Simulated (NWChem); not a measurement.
**AlAs in NWChem: convergence with k mesh**

AlAs:

```xyz
2
Lattice="0.0000 2.8304 2.8304 2.8304 0.0000 2.8304 2.8304 2.8304 0.0000" Properties=species:S:1:pos:R:3 pbc="T T T"
As   -1.4450   -1.4578   -1.4177
Al   -0.0163    0.0089   -0.0415
```

The cell isn't the ideal one: atoms moved at random.

- Program: NWChem 7.2.2
- Task: convergence study
- Functional: PBE
- Potentials or basis: NWChem's TM library (Troullier-Martins)
- Cutoff: 544 eV
- Density cutoff: 1088 eV
- k mesh: 1 × 1 × 1
- Occupations: fermi-dirac, width 0.05 eV
- Spin: no spin polarisation

These are the settings of the first run; the series varies k mesh, with any setting tied to it.

Hardware: 1 thread of Arm Neoverse V1 (shared host).

Q: The values tried are 1 × 1 × 1, 2 × 2 × 2, 3 × 3 × 3, 4 × 4 × 4, 5 × 5 × 5, 6 × 6 × 6, 7 × 7 × 7, 8 × 8 × 8, loosest first. From which on does the pressure stay within 0.1 GPa of the tightest run that finished?

A: From 5 × 5 × 5 on.

```tsv
k mesh	energy less the tightest run, at zero smearing (meV/atom)	pressure (GPa)	largest force (eV/Å)	SCF cycles	CPU time (s)	peak memory (GiB)
1 × 1 × 1	7123.23	28.71	0.478	14	3.7	0.07
2 × 2 × 2	1008.85	5.87	0.685	12	17	0.09
3 × 3 × 3	220.71	1.62	0.665	11	28	0.11
4 × 4 × 4	59.20	0.72	0.658	10	70	0.18
5 × 5 × 5	16.87	0.47	0.655	10	130	0.26
6 × 6 × 6	4.18	0.40	0.654	10	270	0.41
7 × 7 × 7	0.00	0.38	0.653	10	440	0.6
8 × 8 × 8	crashed	-	-	-	-	-
```

Against the tightest run, the largest force stays within 0.005 eV/Å from 4 × 4 × 4 on. Not settled before the last step: the energy (to 1 meV/atom). Meshes of other sizes hit other points, so gaps and Fermi surfaces needn't settle smoothly. The tightest run that finished is the yardstick and may itself not be fully converged.

Caveat, for the tightest run too: potentials of this library can shift pressures by several GPa and gaps by up to half an eV, enough to turn an indirect gap into a direct one.
